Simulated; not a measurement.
# Which way does HfO2 + ZrS2 ⇌ HfS2 + ZrO2 run?

Plane-wave DFT with scalar-relativistic PAW potentials, cutoff 420 eV, Γ-centred meshes chosen by cell and gap, Gaussian smearing with energies taken to zero width. Every cell was relaxed (cell and atoms) in a run of its own, within the symmetry of its start. Functional: PBE+D3(BJ).

Total energies hold large constants for each element; a whole number of eV per atom of each element is taken off below, which cancels in a balanced reaction.

```csv
compound,lowest structure computed,structures tried,V (Å³/atom),gap on mesh (eV),"E (eV per formula unit, common shift removed)"
HfO2,P2_1/c,5,11.63,4.04,-11.3457
ZrS2,P-3m1,1,21.82,0.66,-5.6692
HfS2,P-3m1,1,21.66,0.85,-6.1643
ZrO2,P2_1/c,4,11.78,3.64,-10.7739
```

Work out the reaction energy at 0 K.

ΔE = E(HfS2) + E(ZrO2) − E(HfO2) − E(ZrS2) = 0.077 eV, or 7.4 kJ per mole of reaction (12.8 meV/atom). The left side is lower: Hf takes O and Zr takes S. The margin is under 15 meV/atom, within the error of the functional, so another functional could turn the sign. All four are computed as solids; where they are solids at ordinary conditions entropy changes little. A lower structure that wasn't tried would shift the value, and mixed crystals may lie lower than either side.

Spin-orbit coupling is left out, which matters for the bands of heavy elements.

Timing: 4 timed runs behind this (PBE+D3(BJ) cell relaxation; inputs of 3 to 12 atoms) took 8 s to 4 min of wall time each, on 1 to 8 threads of various Arm Neoverse and Intel Xeon processors. Launch command of the longest: `dft run input.yaml --threads 4 --pin off --max-ram 10240MiB --backend cpu --events-out ev --progress --plain --runs-dir out`. The hosts were shared, and the program was a development build.
